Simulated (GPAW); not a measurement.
Set up this calculation in GPAW 26.7.0, as an ASE script.

```yaml
Task: band structure
Functional: PBE
Potentials_or_basis: GPAW PAW data sets (gpaw-data 1.2.1)
Cutoff: 600 eV
Basis: pw
k_mesh: 6 × 6 × 6
Occupations: fermi-dirac, width 0.05 eV
Spin: spin-orbit coupling, no magnetisation
Maxiter: 150
Band_path: GXWKGLUWLK,UX
Band_points: 100
spin_axis_theta_degrees: 54.7
spin_axis_phi_degrees: 45
Soc_after_scf: second variation
```

The structure of AlAs lies in POSCAR:

```
AlAs
1.0
    0.0000000000      2.8304000000      2.8304000000
    2.8304000000      0.0000000000      2.8304000000
    2.8304000000      2.8304000000      0.0000000000
As Al
1 1
Direct
    0.7500000000      0.7500000000      0.7500000000
    0.0000000000      0.0000000000      0.0000000000
```

These files were run (other wordings do the same):

run.py

```python
import numpy as np
from ase.dft.bandgap import bandgap
from ase.io import read, write
from ase.units import Bohr, GPa
from gpaw import GPAW, PW
from gpaw.elf import elf_from_dft_calculation
from gpaw.spinorbit import soc_eigenstates

atoms = read('POSCAR')

calc = GPAW(mode=PW(600),
            xc='PBE',
            kpts={'size': (6, 6, 6), 'gamma': True},
            occupations={'name': 'fermi-dirac', 'width': 0.05},
            nbands=11,
            convergence={'density': 1e-05, 'energy': 1e-05},
            maxiter=150,
            txt='gpaw.txt')
atoms.calc = calc
energy = atoms.get_potential_energy()
forces = atoms.get_forces()
stress = atoms.get_stress()
calc.write('gs.gpw')
write('result.traj', atoms)
print(f'Energy: {energy:.6f} eV')
print('Forces (eV/A):')
print(forces.round(4))
print('Stress (GPa):', (stress / GPa).round(3))
print('Fermi level:', round(calc.get_fermi_level(), 4), 'eV')
print(f'Gap: {bandgap(calc)[0]:.4f} eV, direct: {bandgap(calc, direct=True)[0]:.4f} eV')

# fields on the real-space grid
write('density.cube', atoms, data=calc.get_pseudo_density() * Bohr**3)
write('potential.cube', atoms, data=calc.get_electrostatic_potential())
write('elf.cube', atoms, data=elf_from_dft_calculation(calc).data)

path = atoms.cell.bandpath('GXWKGLUWLK,UX', npoints=100, eps=1e-4)
bs_calc = calc.fixed_density(kpts=path, symmetry='off', nbands=21,
                             convergence={'bands': 'CBM+6.0', 'eigenstates': 1e-6}, txt='bands.txt')
bs = bs_calc.band_structure()
bs.write('bs.json')
print(f'Gap on the path: {bandgap(bs_calc)[0]:.4f} eV')

soc = soc_eigenstates(bs_calc, theta=54.7, phi=45)
np.savetxt('soc_bands.dat', soc.eigenvalues(), fmt='%.4f')
mesh = soc_eigenstates('gs.gpw', theta=54.7, phi=45)
np.savetxt('soc_mesh.dat', mesh.eigenvalues(), fmt='%.4f')
print('Fermi level with spin-orbit coupling:', round(mesh.fermi_level, 4), 'eV')
```

Potentials or basis: GPAW PAW data sets (gpaw-data 1.2.1), pw.

The run is started by

```sh
$ OMP_NUM_THREADS=1 python run.py
```

It gave:

```
Pressure                : 2.9 GPa
Band gap on the k mesh  : 1.33 eV, indirect (least direct gap 1.96 eV)
Band gap along the path : 1.33 eV, indirect (least direct gap 1.96 eV)
```

Caveat: spin-orbit coupling was added after a scalar SCF, so levels and gaps hold it while energy, forces, pressure and moments don't; this program's spin-orbit splittings come out too wide for heavy elements.

Run time: 25 s on 1 thread of Arm Neoverse V2, with other jobs on the host, peak memory 0.25 GiB.
